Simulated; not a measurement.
# Piezoelectric tensor of SiO₂

Computed with an electronic-structure code, DFT PBEsol, scalar-relativistic, plane waves, PAW. Cutoff 420 eV, 6×6×6 k-points (Γ-centred), fixed occupations. No spin polarisation.

The cell, relaxed at this level:
```xyz
12
Lattice="-4.9406 4.2838 2.5613 4.9406 -4.2838 2.5613 4.9406 4.2838 -2.5613" Properties=species:S:1:pos:R:3 pbc="T T T"
Si   -0.9135    2.9984    2.5596
Si    5.8541    1.2855   -0.0018
Si    0.9135    7.2822   -0.0018
Si    4.0271   -2.9984    2.5596
O    -0.5830    1.8253    1.4891
O     5.5236    2.4586   -1.0722
O     5.5236    1.8253    1.4891
O     4.3576   -1.8253    1.4891
O    -2.4703    3.4384    2.4389
O     7.4109    0.8454   -0.1224
O     0.0000    4.2838    2.2426
O     0.0000    0.0000    4.8040
```

(1) Give the relaxed-ion proper piezoelectric stress tensor e_iJ (C/m², Voigt columns xx yy zz yz xz xy).

(2) With the elastic constants (GPa, Voigt order)
```
 58.9  51.2  -0.2   0.0   0.0   0.0
 51.2  66.6 -14.4   0.0   0.0   0.0
 -0.1 -14.4  59.7   0.0   0.0   0.0
  0.0   0.0   0.0  10.7   0.0   0.0
  0.0   0.0   0.0   0.0  19.2   0.0
  0.0   0.0   0.0   0.0   0.0  45.6
```
find the strain coefficients d = e·C⁻¹ (pC/N).

## Answers

(1)
```
x    0.000  0.000  0.000  0.000 -0.047  0.000
y    0.000  0.000  0.000 -0.046  0.000  0.000
z   -0.180 -0.177  0.127  0.000  0.000  0.000
```
Signs follow the orientation of the cell as given.

(2)
```
x    0.00  0.00  0.00  0.00 -2.44  0.00
y    0.00  0.00  0.00 -4.33  0.00  0.00
z   -3.50  0.52  2.24  0.00  0.00  0.00
```

This form isn't the usual stable structure of the compound.

Cost: 1 run of about 47 core-minutes, on Intel Xeon Platinum 8581C (Emerald Rapids) (shared hosts).